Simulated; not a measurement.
# EuMn2P2: the effect of Hubbard term

The system is EuMn2P2.

```
CELL_PARAMETERS angstrom
4.14300 0.00000 0.00000
-2.07150 3.58794 0.00000
0.00000 0.00000 7.03400
ATOMIC_POSITIONS crystal
Eu 0.00000 0.00000 0.00000
Mn 0.66667 0.33333 0.38000
Mn 0.33333 0.66667 0.62000
P 0.66667 0.33333 0.74000
P 0.33333 0.66667 0.26000
```

Alike in all runs:

- Program: an electronic-structure code
- Task: band structure
- Functional: PBEsol
- Potentials or basis: built-in PAW
- Cutoff: 420 eV (not typed: the program's choice for these potentials)
- k mesh: 8 × 8 × 4
- Occupations: fermi-dirac, width 0.05 eV
- Spin: collinear spin, ferromagnetic start
- Starting moments: [7.0, 4.0, 4.0, 0.0, 0.0] μB
- Path: [["G", "M", "K", "G", "A", "L", "H", "A"], ["L", "M"], ["K", "H"]]
- Points for each segment of the path: 14
- Hubbard projectors: ortho-atomic (the default)
- Double counting: fll (the default)

| Hubbard term | pressure (GPa) | moment (μB) | largest force (eV/Å) |
| --- | --- | --- | --- |
| Eu f U = 1 eV, Mn d U = 1 eV | ? | ? | ? |
| Eu f U = 2 eV, Mn d U = 2 eV | -2.2 | 16.21 | 0.41 |
| Eu f U = 3 eV, Mn d U = 3 eV | 0.2 | 16.59 | 0.49 |
| Eu f U = 4 eV, Mn d U = 4 eV | 1.8 | 16.75 | 0.56 |
| Eu f U = 5 eV, Mn d U = 5 eV | 3.1 | 16.84 | 0.63 |
| Eu f U = 6 eV, Mn d U = 6 eV | 4.3 | 16.91 | 0.69 |
| Eu f U = 8 eV, Mn d U = 8 eV | 6.1 | 16.97 | 0.78 |

What does the run with Hubbard term Eu f U = 1 eV, Mn d U = 1 eV give?

Pressure -5.0 GPa; moment 15.71 μB; largest force 0.33 eV/Å.

Worked out: A parabola through the other rows of the pressure, of slope 2.41 GPa per eV there, extrapolates to -4.3 GPa, against the run's -5.0. A parabola through the other rows of the moment, of slope 0.347 μB per eV there, extrapolates to 15.94 μB, against the run's 15.71. A parabola through the other rows of the largest force, of slope 0.0925 eV/Å per eV there, extrapolates to 0.32 eV/Å, against the run's 0.33.

Caveats: the magnetic or orbital state may not be the lowest; only a ferromagnetic start was run, and an antiferromagnetic order may lie lower in energy; the PAW data sets come from PBE, with cores solved anew for the run's functional, which leaves a small shift of forces and pressure.

Time and hardware: 7 timed runs behind this (PBEsol+U band structure; inputs of 5 atoms) needed 15 to 19 s of wall time each (median 16 s), on 2 threads of Intel Xeon 6975P-C (Granite Rapids). Launch command: `dft run input.yaml --threads 2 --pin off --max-ram 5632MiB --backend cpu --events-out ev --progress --plain --runs-dir out`. The hosts were shared, so the times are rough. The program was a development build.
